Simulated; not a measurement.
# MnV: strain energy, fitted

MnV, Pm-3m, a = 2.871 Å. The structure is a COD entry; whether it is the stable form wasn't checked. The program: PBE, PAW, 420 eV, Γ-centred 14×14×14 mesh on 2 atoms, Gaussian smearing 0.10 eV; no spin polarisation. Series: uniaxial strain along c, with a, b and atoms relaxed; x is the strain in per cent. y is the free energy over the unstrained cell, V0 = 11.838 Å³/atom.

| x (%) | y (meV/atom) |
| --- | --- |
| -3.0 | ? |
| -2.0 | 6.99 |
| -1.0 | 1.72 |
| 0.0 | 0.00 |
| 1.0 | 1.61 |
| 2.0 | 6.33 |
| 3.0 | 13.91 |

Q: Fit y = c2 x² + c3 x³ to the other rows, turn c2 into a modulus, and predict the missing energy.

A: Least squares on the rows shown. y = 1.6663 x² − 0.040434 x³. In eV per unit strain² c2 is 16.66; this is Young's modulus along the axis (E = ½ Y V0 ε²): 2 × 16.66 × 160.2 / (11.838) = 451 GPa. At x = -3.0 the fit asked for gives 16.09 meV/atom. The run gave 16.00 meV/atom, so the fit is 0.09 meV/atom too high, a small miss on the scale of the series.

Wall-clock times with 2 atoms in the input, where recorded: PBE single point, 3 s; PBE cell relaxation (6 runs), 19 to 25 s each. They ran on one thread (processor not recorded). Each time covers all that its run computed. The program was a development build.
